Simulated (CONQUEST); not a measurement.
# Te2Pt (Moncheite) (P1) in CONQUEST: convergence with scf tolerance

Aim: find how far scf tolerance must go before the results for Te2Pt (Moncheite) settle, at PBEsol. This setting moves, with any that are tied to it; all else stays.

Program: CONQUEST 1.3. These are calculated values, not measurements. Logs are shortened: lines on timing, memory, paths and dates and some standing lists are left out, and cuts for length are marked.

**1. The cell of the first run**

The typed cell holds 6 atoms: a = 4.010 Å, b = 5.201 Å, c = 6.946 Å, α = 90.00°, β = 90.00°, γ = 90.00°.

The cell isn't the ideal one: atoms moved at random.

**2. With scf tolerance 0.01**

Contents of Conquest_input:

```
IO.Title Te2Pt
IO.Coordinates coords.dat
IO.FractionalAtomicCoords T
IO.Iprint 2
IO.Iprint_init 1
General.NumberOfSpecies 2
General.PseudopotentialType hamann
AtomMove.TypeOfRun static
AtomMove.FullStress T
Grid.GridCutoff 120
DM.SolutionMethod diagon
Diag.MPMesh T
Diag.GammaCentred T
Diag.MPMeshX 5
Diag.MPMeshY 4
Diag.MPMeshZ 3
Diag.kT 0.00183747
minE.SCTolerance 0.01
SC.MaxIters 100
IO.AtomChargeOutput T
%block ChemicalSpeciesLabel
1 195.080 Pt
2 127.600 Te
%endblock
```

Contents of coords.dat:

```
    7.5778017597     0.0000000000     0.0000000000
    0.0000000000     9.8284655742     0.0000000000
    0.0000000000     0.0000000000    13.1251376569
6
  0.4751615000   0.0033600000   0.4907965000 1 T T T
  0.9751615000   0.0033600000   0.9907965000 1 T T T
  0.0155110000   0.7381950000   0.3200120000 2 T T T
  0.5155110000   0.7381950000   0.8200120000 2 T T T
  0.0065585000   0.2542480000   0.6730855000 2 T T T
  0.5065585000   0.2542480000   0.1730855000 2 T T T
```

Potentials or basis: PseudoDojo NC PBEsol, DZP, grid cutoff 120 Ha.

Run with:

```bash
OMP_NUM_THREADS=1 Conquest
```

What it wrote:

```text
Simulation cell dimensions:     7.5778 a0 x     9.8285 a0 x    13.1251 a0

      Atomic coordinates (a0)
         Atom         X         Y         Z  Species
            1    3.6007    0.0330    6.4418        1
            2    7.3896    0.0330   13.0043        1
            3    0.1175    7.2553    4.2002        2
            4    3.9064    7.2553   10.7628        2
            5    0.0497    2.4989    8.8343        2
            6    3.8386    2.4989    2.2718        2

         Monkhorst-Pack mesh:   5 x   4 x   3 gamma-centred
        This calculation includes non-local pseudopotentials,
         with a maximum core radius of      7.20632768

    Job title: Te2Pt
    Job to be run: static calculation

[... 5 lines left out ...]
      Using Fermi-Dirac smearing

    Integration grid size:     40 x   60 x   72

    Integration grid spacing:  0.189 a0 x 0.164 a0 x 0.182 a0

    Number of species:  2
    --------------------------------------------------------
    |   #  mass (au)  Charge (e)  SF Rad (a0)  NSF  Label  |
    --------------------------------------------------------
    |   1    195.080      18.000        7.578   19  Pt     |
    |   2    127.600      16.000        7.199   18  Te     |
    --------------------------------------------------------
          SCF tolerance:                 0.01000000
          SCF iterations:               100

    LibXC version:  6. 2. 2
    Using the GGA functional Perdew, Burke & Ernzerhof SOL
    Using the GGA functional Perdew, Burke & Ernzerhof SOL

           radial cut-off to be used is taken to be max PAO cut-off radius for this species:    7.206328

           greatest ang. mom. for making density from PAOs:  2

           radial cut-off to be used is taken to be max PAO cut-off radius for this species:    6.869827

           greatest ang. mom. for making density from PAOs:  2
    Minimum blocs/proc is     2700. Maximum blocs/proc is     2700
    set_atom_dens: In set_atomic_density, electrons :     100.000000000000
 matrix_size & matrix_size_padH =          110         110

    Screened ion int: energy:    -514.989055161634 Ha

    new_SC_potl: Starting.  Tolerance:  0.10000E-01

    PulayMixSC: Starting Pulay mixing, A_up =  0.500 A_dn =  0.500
    PulayMixSC: Spin non-polarised calculation.
          Harris-Foulkes Energy            :      -679.858688808557986 Ha
          GroundState Energy (E-(1/2)TS)   :      -679.858944922426872 Ha
          Free Energy (E-TS)               :      -679.859201036295872 Ha
          DFT Total Energy                 :      -679.734549138719103 Ha
          Total number of electrons        :       100.000000000000853
    PulayMixSC: Pulay iteration     1 residual:              0.18594E-02
    PulayMixSC: reached SCF residual of  0.18594E-02 after      1 iterations
      | Number of electrons      =       100.000000
      |* band energy as 2Tr[K.H] =      -114.304783117328583 Ha
      |  screened ion-ion energy =      -514.989055161633814 Ha
      |  Ha correction           =        -0.154302722374020 Ha
      |  XC correction           =       -50.564850529595503 Ha
      | GS Energy as E-(1/2)TS   =      -679.858944922426872 Ha
      | Free Energy as E-TS      =      -679.859201036295872 Ha
      |* Harris-Foulkes energy   =      -679.858688808557986 Ha
      |* DFT total energy        =      -679.734549138719103 Ha
      |  estimated accuracy      =        -0.124139669838883 Ha

    force: Forces on atoms (Ha/a0)
    force:  Atom   X              Y              Z
    force:     1  -0.0306523767   0.0074145380  -0.0060483835
    force:     2  -0.0306523767   0.0074145380  -0.0060483835
    force:     3  -0.0043590417   0.1497068987  -0.0096730909
    force:     4  -0.0043590417   0.1497068987  -0.0096730909
    force:     5  -0.0081003600  -0.1426755559   0.0004449959
    force:     6  -0.0081003600  -0.1426755559   0.0004449959

    force: Maximum force :        0.14970690(Ha/a0) on atom         3 in y direction
    force: Force Residual:        0.12107571 Ha/a0
    force: Total stress:         79.80078975    -0.30335931     0.12495115 GPa
                            -0.30335931    78.30586301     2.72214750
                             0.12495115     2.72214750    79.44768296
    force: Average pressure:    -79.18477857 GPa

    force: Finished force
    get_E_and_F: Change in energy during last step of electronic optimisation: -0.67986E+03

    BIBLIOGRAPHY: Please consider citing the following references in the conquest.bib file

    CONQUEST:         Bowler2002pt, Miyazaki2004, Nakata2020
    Basis:            Bowler2019
    DM:               Bowler:2006xr
    Pseudopotentials: Hamann2013, Bowler2019
    XC references from LibXC:
```

Run time: 43 s. Hardware: 1 thread of AMD EPYC 7B13 (Zen 3), shared host; peak memory 1.2 GiB.

What came out:

```
Free energy            : -18499.9113 eV
Band gap on the k mesh : none (metal or under the smearing width)
Mulliken charges       : Pt -0.28; Te +0.13, +0.15 e
```

**3. With scf tolerance 0.001**

Conquest_input, as its differences from that of step 2:

```diff
@@ -17,3 +17,3 @@
 Diag.kT 0.00183747
-minE.SCTolerance 0.01
+minE.SCTolerance 0.001
 SC.MaxIters 100
```

coords.dat is that of step 2.

Potentials or basis: PseudoDojo NC PBEsol, DZP, grid cutoff 120 Ha.

Run with:

```bash
OMP_NUM_THREADS=1 Conquest
```

It took 51 s on 1 thread of AMD EPYC 7B13 (Zen 3), shared host; peak memory 1.2 GiB.

Results:

```yaml
Free_energy: -18499.1462 eV
Band_gap_on_the_k_mesh: none (metal or under the smearing width)
Mulliken_charges: Pt -0.31; Te +0.14, +0.17 e
```

**4. With scf tolerance 0.0001**

Conquest_input, as its differences from that of step 3:

```diff
@@ -17,3 +17,3 @@
 Diag.kT 0.00183747
-minE.SCTolerance 0.001
+minE.SCTolerance 0.0001
 SC.MaxIters 100
```

coords.dat is that of step 3.

Run with:

```bash
OMP_NUM_THREADS=1 Conquest
```

Wall time 61 s (1 thread of AMD EPYC 7B13 (Zen 3), shared host); peak memory 1.2 GiB.

Results (log left out):

| Item | Value |
| --- | --- |
| Free energy | -18498.9032 eV |
| Pressure | 5.5 GPa |
| Band gap on the k mesh | none (metal or under the smearing width) |
| Mulliken charges | Pt -0.56; Te +0.27, +0.29 e |

**5. With scf tolerance 1e-05**

Conquest_input, as its differences from that of step 4:

```diff
@@ -17,3 +17,3 @@
 Diag.kT 0.00183747
-minE.SCTolerance 0.0001
+minE.SCTolerance 1e-05
 SC.MaxIters 100
```

coords.dat is that of step 4.

Run with:

```bash
OMP_NUM_THREADS=1 Conquest
```

Wall time 64 s (1 thread of AMD EPYC 7B13 (Zen 3), shared host); peak memory 1.2 GiB.

Results (log left out):

* Free energy: -18498.9028 eV
* Pressure: 6.2 GPa
* Band gap on the k mesh: none (metal or under the smearing width)
* Mulliken charges: Pt -0.57; Te +0.29, +0.28 e

**6. With scf tolerance 1e-06**

Conquest_input, as its differences from that of step 5:

```diff
@@ -17,3 +17,3 @@
 Diag.kT 0.00183747
-minE.SCTolerance 1e-05
+minE.SCTolerance 1e-06
 SC.MaxIters 100
```

coords.dat is that of step 5.

Potentials or basis: PseudoDojo NC PBEsol, DZP, grid cutoff 120 Ha.

Run with:

```bash
OMP_NUM_THREADS=1 Conquest
```

It took 72 s on 1 thread of AMD EPYC 7B13 (Zen 3), shared host; peak memory 1.2 GiB.

The run converged. Its results:

| Quantity | Value |
| --- | --- |
| Free energy | -18498.9027 eV |
| Pressure | 6.4 GPa |
| Largest force | 2.154 eV/Å |
| Band gap on the k mesh | none (metal or under the smearing width) |
| Mulliken charges | Pt -0.57; Te +0.28, +0.29 e |

**7. With scf tolerance 1e-07**

Conquest_input, as its differences from that of step 6:

```diff
@@ -17,3 +17,3 @@
 Diag.kT 0.00183747
-minE.SCTolerance 1e-06
+minE.SCTolerance 1e-07
 SC.MaxIters 100
```

coords.dat is that of step 6.

Run with:

```bash
OMP_NUM_THREADS=1 Conquest
```

Wall time 81 s (1 thread of AMD EPYC 7B13 (Zen 3), shared host); peak memory 1.2 GiB.

The run converged. Its results:

| Property | Result |
| --- | --- |
| Free energy | -18498.9027 eV |
| Pressure | 6.4 GPa |
| Largest force | 2.154 eV/Å |
| Band gap on the k mesh | none (metal or under the smearing width) |
| Mulliken charges | Pt -0.57; Te +0.28, +0.29 e |

**8. With scf tolerance 1e-08**

Conquest_input, as its differences from that of step 7:

```diff
@@ -17,3 +17,3 @@
 Diag.kT 0.00183747
-minE.SCTolerance 1e-07
+minE.SCTolerance 1e-08
 SC.MaxIters 100
```

coords.dat is that of step 7.

Run with:

```bash
OMP_NUM_THREADS=1 Conquest
```

Wall time 85 s (1 thread of AMD EPYC 7B13 (Zen 3), shared host); peak memory 1.2 GiB.

It converged, with:

```yaml
Free_energy: -18498.9027 eV
Pressure: 6.4 GPa
Largest_force: 2.154 eV/Å
Band_gap_on_the_k_mesh: none (metal or under the smearing width)
Mulliken_charges: Pt -0.57; Te +0.28, +0.29 e
```

**9. With scf tolerance 1e-09**

Conquest_input, as its differences from that of step 8:

```diff
@@ -17,3 +17,3 @@
 Diag.kT 0.00183747
-minE.SCTolerance 1e-08
+minE.SCTolerance 1e-09
 SC.MaxIters 100
```

coords.dat is that of step 8.

Potentials or basis: PseudoDojo NC PBEsol, DZP, grid cutoff 120 Ha.

Run with:

```bash
OMP_NUM_THREADS=1 Conquest
```

Run time: 95 s. Hardware: 1 thread of AMD EPYC 7B13 (Zen 3), shared host; peak memory 1.2 GiB.

The run converged. Its results:

| Quantity | Value |
| --- | --- |
| Free energy | -18498.9027 eV |
| Pressure | 6.4 GPa |
| Largest force | 2.154 eV/Å |
| Band gap on the k mesh | none (metal or under the smearing width) |
| Mulliken charges | Pt -0.57; Te +0.28, +0.29 e |

**10. The series at a glance**

```
scf tolerance  energy less the tightest run, at zero smearing (meV/atom)  SCF cycles  CPU time (s)  peak memory (GiB)
         0.01                                                    -168.56           1            43                1.2
        0.001                                                     -40.67           3            51                1.2
       0.0001                                                      -0.07           5            61                1.2
        1e-05                                                      -0.01           6            64                1.2
        1e-06                                                       0.00           8            72                1.2
        1e-07                                                       0.00          10            81                1.2
        1e-08                                                       0.00          11            85                1.2
        1e-09                                                       0.00          13            95                1.2
```

Against the tightest run, the energy stays within 1 meV/atom from 0.0001 on. The tightest run that finished is the yardstick and may itself not be fully converged.

Caveats: the basis of atomic orbitals isn't converged, which shifts pressures, moduli and gaps.
